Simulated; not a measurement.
Crystal: PdPt.

```
Pt Pd
1.0
     1.38340    0.79871    4.56037
    -1.38340    0.79871    4.56037
     0.00000   -1.59741    4.56037
Pt Pd
1 1
Direct
  0.50000 0.50000 0.50000
  0.00000 0.00000 0.00000
```

The cell comes from a database or a generator and needn't be the stable form of this composition.

```yaml
Program: an electronic-structure code
Task: relaxation of cell and atoms
Functional: PBEsol0
Potentials_or_basis: built-in PAW
Cutoff: "420 eV (not typed: the program's choice for these potentials)"
k_mesh: 6 × 6 × 6
Occupations: fermi-dirac, width 0.05 eV
Spin: no spin polarisation
```

At the start: volume 15.12 Å³/atom.

**Question.** Where does the relaxation end?

**Answer.** It ends after 7 steps and the volume is 14.44 Å³/atom (-4.5 %); space group R-3m (No. 166, to 0.05 Å).

The path:
| step | energy change (eV) | largest force (eV/Å) | volume (Å³) |
| --- | --- | --- | --- |
| 1 | 0.0000 | 0.0000 | 30.23 |
| 2 | -0.0488 | 0.0000 | 29.07 |
| 3 | -0.0503 | 0.0000 | 28.85 |
| 4 | -0.0503 | 0.0000 | 28.88 |
| 5 | -0.0488 | 0.0000 | 28.88 |
| 6 | -0.0488 | 0.0000 | 28.88 |
| 7 | -0.0488 | 0.0000 | 28.88 |

Final structure:
```
CELL_PARAMETERS angstrom
1.36789 0.78975 4.45596
-1.36789 0.78975 4.45596
0.00000 -1.57950 4.45596
ATOMIC_POSITIONS crystal
Pt 0.50000 0.50000 0.50000
Pd 0.00000 0.00000 0.00000
```

Caveat: the k mesh is coarse (spacing up to 0.44 Å⁻¹), so the values aren't converged, least of all with exact exchange; the plane-wave basis is chosen anew once the cell has moved, so the energies of steps on either side of that aren't comparable; the PAW data sets come from PBE, with cores solved anew for the run's functional, which leaves a small shift of forces and pressure.

Run time: the PBEsol0 cell relaxation behind this (2 atoms in its input) took 2 min of wall time on one NVIDIA H100 GPU, with 2 threads of AMD EPYC 7R13 (Zen 3). The host was shared with other jobs. The program was a development build.
